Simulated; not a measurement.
Crystal: NaF (Villiaumite).

```
CELL_PARAMETERS angstrom
0.00000 2.32000 2.32000
2.32000 0.00000 2.32000
2.32000 2.32000 0.00000
ATOMIC_POSITIONS crystal
Na 0.00000 0.00000 0.00000
F 0.50000 0.50000 0.50000
```

Base run:

- Program: an electronic-structure code
- Functional: r2SCAN
- Potentials or basis: all-electron LAPW, scalar-relativistic
- Cutoff: 261 eV (chosen from the basis error)
- Basis error allowed: 0.001 eV/atom
- k mesh: 10 × 10 × 10
- Occupations: fermi-dirac, width 0.05 eV
- Spin: no spin polarisation

Its results: band gap on the k mesh 7.11 eV, direct; pressure -1.5 GPa.

Question: The run is repeated on the same cell with these changes: functional from r2SCAN to LDA. What comes out?

Answer: Band gap on the k mesh 5.94 eV, direct; pressure -4.4 GPa.

r2SCAN gives the wider gap, since meta-GGAs in the generalised Kohn-Sham scheme recover part of the derivative discontinuity.

Of two timed runs behind this (inputs of 2 atoms), the shorter took 6.5 s of wall time and the longer 7.9 s, on one thread of Intel Xeon Platinum 8259CL (Skylake/Cascade Lake). The hosts were shared with other jobs. The program was a development build.
